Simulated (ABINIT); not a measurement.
Wanted: the native input for an ABINIT 10.8.3 (patched build) run.

```
Task                                            : single point
Functional                                      : PBEsol
Potentials or basis                             : JTH PAW PBE v2.0
Cutoff                                          : 463 eV
k mesh                                          : 6 × 6 × 6
Occupations                                     : fermi-dirac, width 0.05 eV
Spin                                            : no spin polarisation
Fine-grid cutoff                                : 925.187 eV
Exchange and correlation inside the PAW spheres : full angular mesh (pawxcdev 0, this build's default; the released program takes 1)
```

Crystal: InTe.

```xyz
2
Lattice="0.0000 3.0800 3.0800 3.0800 0.0000 3.0800 3.0800 3.0800 0.0000" Properties=species:S:1:pos:R:3 pbc="T T T"
Te    3.0800    3.0800    3.0800
In    0.0000    0.0000    0.0000
```

The input as run:

run.abi

```
# Pseudopotentials
pp_dirpath "./"
pseudos "Te.GGA_PBE-JTH.xml, In.GGA_PBE-JTH.xml"

# Structure
acell 3*1.0 Angstrom
rprim
     0.0000000000     3.0800000000     3.0800000000
     3.0800000000     0.0000000000     3.0800000000
     3.0800000000     3.0800000000     0.0000000000
ntypat 2
znucl 52 49
natom 2
typat 1 2
xred
     0.5000000000     0.5000000000     0.5000000000
     0.0000000000     0.0000000000     0.0000000000

# Plane-wave basis
ecut 17.0
pawecutdg 34.0

# k points
kptopt 1
ngkpt 6 6 6
nshiftk 1
shiftk 0.0 0.0 0.0

# Exchange and correlation
ixc -116133

# Bands and occupations
nband 14
occopt 3
tsmear 0.00183747

# SCF cycle
nstep 100
tolvrs 1.0e-9

# Output
iomode 3
prtwf 0
prtden 0
prteig 0
prtebands 0
enunit 2
```

Potentials or basis: JTH PAW PBE v2.0.

Launch:

```console
$ abinit run.abi > log 2>&1
```

Results of the run:

```json
{"Band gap on the k mesh": "none (metal or under the smearing width)", "Valence electrons inside the program's atomic spheres": "Te 3.10; In 11.10"}
```

It took 15 s on 1 thread of Arm Neoverse V1, on a shared host, peak memory 0.1 GiB.
